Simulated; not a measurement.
The system is BaAs2Pd2.

```
CELL_PARAMETERS angstrom
4.37614 0.00000 0.00000
0.00000 4.37614 0.00000
0.00000 0.00000 5.78548
ATOMIC_POSITIONS crystal
Ba 0.00000 0.00000 0.00000
Pd 0.00000 0.50000 0.50000
Pd 0.50000 0.00000 0.50000
As 0.50000 0.50000 0.27529
As 0.50000 0.50000 0.72471
```

The cell is a database's computed one.

| Item | Value |
| --- | --- |
| Program | unnamed code |
| Task | relaxation of cell and atoms |
| Functional | BLYP |
| Dispersion | D3(BJ) |
| Potentials or basis | built-in PAW |
| Cutoff | 420 eV (not typed: the program's choice for these potentials) |
| k mesh | 6 × 6 × 5 |
| Occupations | fermi-dirac, width 0.05 eV |
| Spin | no spin polarisation |

At the start: volume 22.16 Å³/atom.

How do energy, volume and symmetry change on relaxing?

It ends after 5 steps and the volume is 21.34 Å³/atom (-3.7 %); space group P4/mmm (No. 123, to 0.05 Å).

The path:
```csv
step,energy change (eV),largest force (eV/Å),volume (Å³)
1,0.0000,0.9933,110.80
2,-0.1105,0.2641,106.23
3,-0.1168,0.0118,107.38
4,-0.1178,0.0012,106.72
5,-0.1170,0.0012,106.72
```

Final structure:
```cif
data_structure
_symmetry_space_group_name_H-M 'P 1'
_symmetry_Int_Tables_number 1
_cell_length_a 4.3596
_cell_length_b 4.3596
_cell_length_c 5.6148
_cell_angle_alpha 90.000
_cell_angle_beta 90.000
_cell_angle_gamma 90.000
_cell_volume 106.72
loop_
_atom_site_label
_atom_site_type_symbol
_atom_site_fract_x
_atom_site_fract_y
_atom_site_fract_z
_atom_site_occupancy
Ba1 Ba 0.00000 0.00000 0.00000 1
Pd1 Pd 0.00000 0.50000 0.50000 1
Pd2 Pd 0.50000 0.00000 0.50000 1
As1 As 0.50000 0.50000 0.25234 1
As2 As 0.50000 0.50000 0.74766 1
```

Caveat: the plane-wave basis is chosen anew once the cell has moved, so the energies of steps on either side of that aren't comparable; the PAW data sets come from PBE, with cores solved anew for the run's functional, which leaves a small shift of forces and pressure.

The BLYP+D3(BJ) cell relaxation behind this (5 atoms in its input) needed 15 s of wall time on 2 threads of Intel Xeon Platinum 8488C (Sapphire Rapids), with a peak memory of 0.53 GiB. The command was `dft run input.yaml --threads 2 --pin off --max-ram 5632MiB --backend cpu --events-out ev --progress --plain --runs-dir out`. The host was shared with other jobs. The program was a development build.
